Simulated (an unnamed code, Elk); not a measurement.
**Where the states of SrO lie**

```
Sr O
1.0
     0.00000    2.56980    2.56980
     2.56980    0.00000    2.56980
     2.56980    2.56980    0.00000
Sr O
1 1
Direct
  0.00000 0.00000 0.00000
  0.50000 0.50000 0.50000
```

The cell is COD entry 1100027, as deposited and not checked against the literature; nothing was relaxed. It is an old determination, and later ones may differ.

Method: DFT, PBE, all-electron APW+lo, Dirac cores, scalar-relativistic bands in Elk 11.2.3 with local patches.

Numerical set-up: a Γ-centred 9×9×9 k mesh, Fermi–Dirac smearing of 0.0136 eV, R·Kmax = 8 on the mean sphere radius, lmax = 10, no spin polarisation; local orbitals for empty d or f shells were added to the species files; the unnamed code's LAPW agrees with Elk's plain run of this crystal within 0.15 eV in the gap (where the two part, Elk's levels and gaps are left out).

(1) Which of the resolved shells contributes most in the top eV of the valence band?

(2) Tabulate the density of states.

Results:

(1) O p, with 68 % of all states there; Sr d follows with 4 %.

(2) States per eV and cell, averaged over 0.6 eV, from -2.2 to 5.7 eV, with energies (bin centres) from the valence-band top; empty bins are left out. The partial columns, the largest 3 alone, are parts inside the muffin-tin spheres by angular momentum, or the part between the spheres (interstitial), summed over atoms of an element.
```csv
E (eV),total,O p,interstitial,Sr d
-2.0,0.47,0.26,0.16,0.02
-1.4,2.15,1.28,0.66,0.10
-0.8,4.41,2.92,1.10,0.23
-0.3,3.30,2.28,0.76,0.10
0.3,0.04,0.03,0.01,0.00
3.2,0.01,0.00,0.01,0.00
3.8,0.17,0.01,0.09,0.07
4.4,0.39,0.02,0.21,0.15
4.9,0.68,0.05,0.35,0.24
5.5,1.19,0.11,0.59,0.42
```

Wall time of the runs with 2 atoms in the input: unnamed code, 9.4 s on one thread (processor not recorded). Some hosts were shared, so the times are rough. The unnamed code was a development build.
